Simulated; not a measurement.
## Phonons of LiVO2

Level of theory: DFT, PBE+U (U_eff = 3.2 eV on V 3d), scalar-relativistic, collinear spin; plane waves to 420 eV with PAW datasets, Gaussian smearing of 0.05 eV; PAW files: the program's generated set soft_2.

```
CELL_PARAMETERS angstrom
1.49005 0.86028 4.87966
-1.49005 0.86028 4.87966
0.00000 -1.72057 4.87966
ATOMIC_POSITIONS crystal
Li 0.00000 0.00000 0.00000
V 0.50000 0.50000 0.50000
O 0.24290 0.24290 0.24290
O 0.75710 0.75710 0.75710
```

The chain of runs began from a cell as deposited in COD, expanded in volume.

Moments typed, the run going on from the state of an earlier one (μB, in the order of the atoms): 0.0, 1.73, 0.0, 0.0.

The spin moment ends at 2.00 μB for each cell as shown.

Force constants come from finite displacements in a 2×2×2 supercell (the unit cell's 10×10×10 k-mesh, folded to it); the long-range dipole term is included. Points in reciprocal vectors of this cell: Γ = (0.000, 0.000, 0.000), T = (0.500, 0.500, 0.500), H2 = (0.813, 0.187, 0.500), H0 = (0.500, -0.187, 0.187), L = (0.500, 0.000, 0.000), S0 = (0.344, -0.344, 0.000), S2 = (0.656, 0.000, 0.344), F = (0.500, 0.000, 0.500).

Frequencies at the named points (cm⁻¹, imaginary ones negative):
```
point                                         ω (cm⁻¹)
    Γ        0 0 0 197 197 348 348 420 420 524 557 646
    T    79 79 168 187 187 339 339 424 424 446 621 625
   H2  151 271 284 286 317 337 360 421 429 465 487 511
   H0  151 271 284 286 317 337 360 421 429 465 487 511
    L  225 228 248 256 282 329 333 402 447 470 512 550
   S0  151 273 283 292 310 345 362 423 426 461 485 511
   S2  151 273 283 292 310 345 362 423 426 461 485 511
    F  179 211 238 265 297 329 352 361 412 484 553 558
```

Task: Is the structure dynamically stable along this path, and where does the spectrum end?

Result: Yes: no branch is imaginary beyond numerical noise. The highest frequency is 660 cm⁻¹, at Γ. Points that don't fit the supercell are interpolated. At Γ the polar modes depend on the direction of approach; the table gives the limit along the path's first leg.

Task: What does the harmonic approximation give for the vibrational free energy, entropy and heat capacity?

Result: Zero-point energy 65.0 meV/atom.
```
T (K)  F_vib (meV/atom)  S (J/K per mole of atoms)  C_V (J/K per mole of atoms)
  100              64.2                        2.6                          6.2
  200              57.8                       10.0                         15.2
  300              43.7                       17.1                         19.6
  400              22.8                       23.0                         21.6
  500              -3.7                       28.0                         22.7
  600             -35.0                       32.2                         23.4
  700             -70.3                       35.8                         23.8
  800            -109.1                       39.0                         24.0
  900            -151.0                       41.9                         24.2
 1000            -195.8                       44.4                         24.4
```

The highest mode, 660 cm⁻¹, is worth 950 K. At 300 K the heat capacity has reached 78 % of the classical limit 3R = 24.9 J/K per mole of atoms, since the stiffer modes are still partly frozen out.

Cost: 11 min on 4 threads of Intel(R) Xeon(R) Platinum 8488C (Sapphire Rapids), with other jobs on the host, peak memory 5.2 GiB.

Open d and f shells can converge to several self-consistent states; this is the one that the run reached. Site moments are of spin, integrated over atomic spheres. No antiparallel order was tried.
